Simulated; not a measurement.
# Be2Ag: further runs on the relaxed cell

One table from this session's results is given with a row withheld; the runs are named, their logs left out.

Program: an electronic-structure code. Level of theory: DFT PBEsol, scalar-relativistic, plane waves, PAW. These are calculated values, not measurements.

1 further run of the same task is left out (set aside as unsound or not needed).

## The starting structure

Symmetry: Fd-3m, No. 227, cubic system. Conventional cell: a = 6.340 Å, b = 6.340 Å, c = 6.340 Å, α = 90.00°, β = 90.00°, γ = 90.00°. Around Be (site symmetry -3m) lie 6 Be at 2.24 Å and 6 Ag at 2.63 Å. Around Ag (site symmetry -43m) lie 12 Be at 2.63 Å and 4 Ag at 2.75 Å.

Structure file:

```xyz
6
Lattice="0.0000 3.1702 3.1702 3.1702 0.0000 3.1702 3.1702 3.1702 0.0000" Properties=species:S:1:pos:R:3 pbc="T T T"
Be    0.7925    0.7925    0.7925
Be    0.7925    2.3776    2.3776
Be    2.3776    2.3776    0.7925
Be    2.3776    0.7925    2.3776
Ag    3.1702    3.1702    3.1702
Ag    4.7552    4.7552    4.7552
```

It is the result of an earlier relaxation at this level (volume 10.62 Å³/atom; gap on the mesh: none (metal)).

Set-up of the first run:

Contents of input.yaml:

```yaml
crystal:
  lattice:
    - [0.0, 3.170157999, 3.170157999]
    - [3.170157999, 0.0, 3.170157999]
    - [3.170157999, 3.170157999, 0.0]
  atoms:
    - { symbol: Be, position: [0.125, 0.125, 0.125] }
    - { symbol: Be, position: [0.625, 0.125, 0.125] }
    - { symbol: Be, position: [0.125, 0.125, 0.625] }
    - { symbol: Be, position: [0.125, 0.625, 0.125] }
    - { symbol: Ag, position: [0.5, 0.5, 0.5] }
    - { symbol: Ag, position: [0.75, 0.75, 0.75] }
basis:
  ecutwfc: 420
kpoints:
  mp_grid: { grid: [10, 10, 10] }
  band_path:
    path:
      - [[0.0, 0.0, 0.0], [0.5, 0.0, 0.5], [0.625, 0.25, 0.625]]
      - [[0.375, 0.375, 0.75], [0.0, 0.0, 0.0], [0.5, 0.5, 0.5], [0.5, 0.25, 0.75], [0.5, 0.0, 0.5]]
    npoints: 14
hamiltonian:
  xc: pbesol
scf:
  occupations: { method: gaussian, width: 0.1 }
  n_extra_bands: 15
output:
  forces: true
  stress: true
  eigenvalues: true
  populations: true
  dos: { projected: true, de: 0.02, nscf_kmesh: { grid: [15, 15, 15] } }
  bader: true
```

The run is started by

```
> dft run input.yaml --threads 1 --pin off --max-ram 2560MiB --backend cpu --events-out ev --progress --plain --runs-dir out
```

Among the steps run: Static run: bands, density of states and charges; The cell as listed, for comparison; The cell scaled to 0.97 of its volume; Point at V/V0 = 1.03; Volume × 0.94; Volume × 1.06; Volume × 0.91; Point at V/V0 = 1.10; Volume × 0.88.

One of the session's tables, all rows but one given; the rest of the session is left out.

It belongs to the step «Fit of the equation of state». 

```
volume (Å³/atom)  energy above the lowest point (meV/atom)  pressure (GPa)
           9.346                                      82.6           23.30
           9.664                                      43.8           15.98
           9.983                                         ?               ?
          10.301                                       4.3            4.49
          10.620                                       0.0            0.00
          10.939                                       3.9           -3.83
          11.257                                      14.9           -7.09
          11.682                                      38.7          -10.69
```

**Question.** Estimate the row for volume (Å³/atom) = 9.983.

Worked estimate for «energy above the lowest point (meV/atom)». A straight line through the neighbours (9.664, 43.8) and (10.301, 4.3) gives 43.8 + (4.3 − 43.8) × (9.983 − 9.664) / (10.301 − 9.664) = 24.0; a parabola fitted to 4 rows on both sides gives 18.3.

**Answer.** energy above the lowest point (meV/atom): 18.4; pressure (GPa): 9.77. In «energy above the lowest point (meV/atom)» the line misses by +5.6 and the parabola by -0.1.

Wall times with 6 atoms in the input, where recorded: PBEsol single point (9 runs), 4 s to 2.4 min each on one thread of Arm Neoverse V1; PBEsol cell relaxation, 16 s on one thread of Arm Neoverse V2. Each time covers all that its run computed. The hosts were shared, so the times are rough. The program was a development build.
